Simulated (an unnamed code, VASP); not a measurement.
# Cross-check of GeSb2Te4 between VASP and the unnamed code, part 2 of 2

Wanted: the spread between two codes on one cell, functional and k mesh. The cell is taken from a series of runs on this material, whose earlier steps may have relaxed, scaled, displaced or heated it; both programs get it as it stands.

VASP 6.6.1 and the unnamed code.

So far: Set-up; the unnamed code: single point, HSE06.

## (3) VASP: single point, HSE06

Level of this step: HSE06; plane waves and PAW (Ge_d, Sb, Te) (VASP).

The same cell, functional and mesh now go to VASP, with its own data sets.

Lines of VASP's logs that name or quote its potential files are left out.

The run reads the wave functions of an earlier VASP run, which isn't shown here.

Input file INCAR:

```
SYSTEM = GeSb2Te4
PREC = Accurate
ENCUT = 410
EDIFF = 1E-06
NELM = 100
ISMEAR = 0
SIGMA = 0.01
LREAL = .FALSE.
ALGO = Normal
LHFCALC = .TRUE.
AEXX = 0.25
GGA = PE
HFSCREEN = 0.208
LASPH = .TRUE.
NBANDS = 31
PRECFOCK = Fast
LORBIT = 11
LWAVE = .FALSE.
LCHARG = .FALSE.
KPAR = 8
NCORE = 2
ISIF = 2
```

Input file POSCAR:

```
GeSb2Te4
1.0
    2.1547300807      1.2440339921     14.3139938474
   -2.1547300807      1.2440339921     14.3139938474
    0.0000000000     -2.4880679842     14.3139938474
Ge Sb Te
1 2 4
Direct
    0.5722051113      0.5722051113      0.5722051113
    0.4247371248      0.4247371248      0.4247371248
    0.9977141390      0.9977141390      0.9977141390
    0.8729391412      0.8729391412      0.8729391412
    0.1311842555      0.1311842555      0.1311842555
    0.7105859715      0.7105859715      0.7105859715
    0.2906332567      0.2906332567      0.2906332567
```

Input file KPOINTS:

```
Automatic mesh
0
Gamma
4 4 4
0 0 0
```

The projector-augmented-wave data sets are Ge_d, Sb and Te (PBE family, release 64).

Run with:

```bash
$ mpirun -np 16 vasp_std
```

Numbers of over 12 decimals in the logs are rounded to 6 here.

The log of the run:

```text
[banner, memory and clock lines left out]
running   16 mpi-ranks, on    1 nodes
 distrk:  each k-point on    2 cores,    8 groups
 distr:  one band on    2 cores,    1 groups

 POSCAR found type information on POSCAR GeSbTe
 POSCAR found :  3 types and       7 ions
 LDA part: xc-table for (Slater+PW92), standard interpolation
 found WAVECAR, reading the header
 POSCAR, INCAR and KPOINTS ok, starting setup
 FFT: planning ... GRIDC
 FFT: planning ... GRID_SOFT
 FFT: planning ... GRID
 reading WAVECAR
 the WAVECAR file was read successfully
 initial charge from wavefunction
 entering main loop
       N       E                     dE             d eps       ncg     rms          rms(c)
DAV:   1    -0.318827312030E+02   -0.31883E+02   -0.64968E+00   806   0.158E+01    0.256E+01
DAV:   2    -0.319038696911E+02   -0.21138E-01   -0.16551E-01  1024   0.285E+00    0.168E+01
DAV:   3    -0.318962139049E+02    0.76558E-02   -0.19104E-02   961   0.983E-01    0.108E+01
DAV:   4    -0.318953897109E+02    0.82419E-03   -0.49295E-03   967   0.407E-01    0.657E+00
DAV:   5    -0.318950104004E+02    0.37931E-03   -0.80109E-04   947   0.181E-01    0.392E+00
DAV:   6    -0.318949016795E+02    0.10872E-03   -0.27667E-04   918   0.890E-02    0.234E+00
DAV:   7    -0.318948901563E+02    0.11523E-04   -0.74666E-05   932   0.425E-02    0.141E+00
DAV:   8    -0.318948947262E+02   -0.45699E-05   -0.20877E-05   925   0.213E-02    0.847E-01
DAV:   9    -0.318949011632E+02   -0.64370E-05   -0.57094E-06   932   0.110E-02    0.507E-01
DAV:  10    -0.318949062006E+02   -0.50374E-05   -0.13221E-06   599   0.684E-03    0.304E-01
DAV:  11    -0.318949097079E+02   -0.35072E-05   -0.80122E-07   508   0.509E-03    0.181E-01
DAV:  12    -0.318949119881E+02   -0.22803E-05   -0.22347E-07   459   0.322E-03    0.108E-01
DAV:  13    -0.318949133638E+02   -0.13756E-05   -0.94461E-08   452   0.212E-03    0.648E-02
DAV:  14    -0.318949142106E+02   -0.84682E-06   -0.53942E-08   459   0.156E-03
   1 F= -.31894914E+02 E0= -.31894914E+02  d E =-.707241E-17
```

Parts of OUTCAR (step 3):

```text
ion  position               nearest neighbor table
   1  0.572  0.572  0.572-   4 2.85   4 2.85   4 2.85
   2  0.425  0.425  0.425-   5 3.02   5 3.02   5 3.02   6 3.22   6 3.22   6 3.22
   3  0.998  0.998  0.998-   7 3.03   7 3.03   7 3.03   6 3.18   6 3.18   6 3.18
   4  0.873  0.873  0.873-   1 2.85   1 2.85   1 2.85
   5  0.131  0.131  0.131-   2 3.02   2 3.02   2 3.02
   6  0.711  0.711  0.711-   3 3.18   3 3.18   3 3.18   2 3.22   2 3.22   2 3.22
   7  0.291  0.291  0.291-   3 3.03   3 3.03   3 3.03

  LATTYP: Found a trigonal (rhomboedric) cell.
 ALAT       =    14.5286235466
 COS(alpha) =     0.9560086993

 Subroutine GETGRP returns: Found  6 space group operations
 (whereof  6 operations were pure point group operations)

The static configuration has the point symmetry C_3v.

 Found     13 irreducible k-points:

   k-points           NKPTS =     13   k-points in BZ     NKDIM =     64   number of bands    NBANDS=     31

   dimension x,y,z NGX =    96 NGY =   96 NGZ =   96
   dimension x,y,z NGXF=   192 NGYF=  192 NGZF=  192

   ENCUT  =  410.0 eV  30.13 Ry    5.49 a.u.  23.99 23.99 23.99*2*pi/ulx,y,z

   NELECT =      48.0000    total number of electrons

 k-points in reciprocal lattice and weights: Automatic mesh
   0.00000000  0.00000000  0.00000000       0.016
   0.25000000  0.00000000 -0.00000000       0.094
   0.50000000  0.00000000 -0.00000000       0.047
   0.25000000  0.25000000 -0.00000000       0.094
   0.50000000  0.25000000 -0.00000000       0.188
  -0.25000000  0.25000000  0.00000000       0.094
   0.50000000  0.50000000 -0.00000000       0.047
   0.25000000  0.25000000  0.25000000       0.031
   0.50000000  0.25000000  0.25000000       0.094
  -0.25000000  0.25000000  0.25000000       0.094
   0.50000000  0.50000000  0.25000000       0.094
  -0.25000000  0.50000000  0.25000000       0.094
   0.50000000  0.50000000  0.50000000       0.016

  exchange ACFDT corr.  =         0.00000000  see jH, gK, PRB 81, 115126

 average (electrostatic) potential at core
       1 -66.8122       2 -84.3407       3 -84.3564       4 -84.8135       5 -85.3938
       6 -85.1023       7 -85.4372

 E-fermi :   5.4350

 k-point     1 :       0.0000    0.0000    0.0000
  band No.  band energies     occupation
    ...
     20       3.8697      2.00000
     21       3.9109      2.00000
     22       3.9109      2.00000
     23       4.4459      2.00000
     24       5.2509      2.00000
     25       5.9022      0.00000
     26       6.0841      0.00000
     27       6.0841      0.00000
     28       7.0861      0.00000
     29       7.0861      0.00000
    ...

 k-point     2 :       0.2500    0.0000   -0.0000
  band No.  band energies     occupation
    ...
     20       3.2497      2.00000
     21       3.4144      2.00000
     22       3.9138      2.00000
     23       4.4808      2.00000
     24       4.8469      2.00000
     25       6.4479      0.00000
     26       6.6445      0.00000
     27       7.0169      0.00000
     28       7.6512      0.00000
     29       7.9330      0.00000
    ...

 k-point     3 :       0.5000    0.0000   -0.0000
  band No.  band energies     occupation
    ...
     20       2.7784      2.00000
     21       3.4304      2.00000
     22       3.6269      2.00000
     23       3.8018      2.00000
     24       4.1940      2.00000
     25       6.4240      0.00000
     26       6.4817      0.00000
     27       6.8116      0.00000
     28       7.6004      0.00000
     29       8.1810      0.00000
    ...

  Total       -3.6487810     -3.6487810     -3.4626322      0.0000000     -0.0000000      0.0000000
  in kB      -25.3934192    -25.3934192    -24.0979304      0.0000000     -0.0000000      0.0000000
  external PRESSURE =     -24.9615896 kB  Pullay stress =       0.0000000 kB

  energy-cutoff  :      410.00
  volume of cell :      230.22
      direct lattice vectors                 reciprocal lattice vectors
     2.154730081  1.244033992 14.313993847     0.232047626  0.133972759  0.023287235
    -2.154730081  1.244033992 14.313993847    -0.232047626  0.133972759  0.023287235
     0.000000000 -2.488067984 14.313993847     0.000000000 -0.267945519  0.023287235

 POSITION                                       TOTAL-FORCE (eV/Angst)
 -----------------------------------------------------------------------------------
      0.00000      0.00000     24.57162         0.000000     -0.000000     -0.298995
      0.00000      0.00000     18.23905         0.000000     -0.000000      0.237366
      0.00000      0.00000     42.84382         0.000000     -0.000000     -0.210639
      0.00000      0.00000     37.48574         0.000000     -0.000000      0.339523
      0.00000      0.00000      5.63331         0.000000      0.000000     -0.443814
      0.00000      0.00000     30.51397         0.000000     -0.000000     -0.055589
      0.00000      0.00000     12.48037         0.000000     -0.000000      0.432149
 -----------------------------------------------------------------------------------
    total drift:                               -0.000001      0.000001      0.003189

  FREE ENERGIE OF THE ION-ELECTRON SYSTEM (eV)
  ---------------------------------------------------
  free  energy   TOTEN  =       -31.8949142106 eV

  energy  without entropy=      -31.8949142106  energy(sigma->0) =      -31.89491421

 total charge
# of ion       s       p       d       tot
------------------------------------------
    1        1.315   0.780  10.004  12.098
    2        1.326   1.047   0.051   2.424
    3        1.330   1.040   0.052   2.422
    4        1.351   2.056   0.023   3.430
    5        1.370   2.000   0.025   3.395
    6        1.352   2.067   0.027   3.446
    7        1.360   2.018   0.032   3.410
--------------------------------------------------
tot          9.404  11.007  10.215  30.626

[... 3 further parts left out ...]
```

The run ends at a pressure of -2.50 GPa, with forces up to 0.44 eV/Å.

## (4) Differences

Known differences besides the potentials themselves: exact exchange at q = 0 is treated differently, which shows on coarse meshes; VASP keeps PBE cores, the unnamed code makes them for the functional; fixed occupations in the unnamed code, narrow Gaussian smearing in VASP; the data sets hold 108 valence electrons in the unnamed code (on its PAW soft_1 files) and 48 in VASP; the cutoff is 420 eV in the unnamed code and 410 eV in VASP; VASP takes a coarser grid for exact exchange (PRECFOCK = Fast). Total energies have different zeros and are not compared.

Both answers:

| quantity | unnamed code | VASP | difference |
| --- | --- | --- | --- |
| gap on the k mesh (eV) | 0.473 | 0.457 | +0.016 |

A gap on the mesh is an upper bound, since the band edges may lie between its points.

## (5) Outcome

```json
{
  "difference in gap on the k mesh (single point, HSE06)": "0.016 eV"
}
```

The difference in gap on the k mesh is 0.016 eV (single point, HSE06), within the 0.08 eV picked in this series as the mark of a large difference. The data sets hold unlike numbers of valence electrons (108 in the unnamed code and 48 in VASP), so part of the differences may come from the potentials. How closely two codes agree says nothing of how well the functional describes the real material.

[Lines on the potential files, build, host, timing and source positions are cut from VASP's logs without a mark.]

[Logs are printed without paths, hosts, clocks, repeated set-up lines and the standing remarks that a program may print on its own settings, such as how far it seeks lower states.]

[Hosts, paths, dates, database ids (printed as entryN), source tags and the programs' standing remarks are cut or masked in the printed files.]

[VASP runs that did not converge can be left out without a line of their own.]
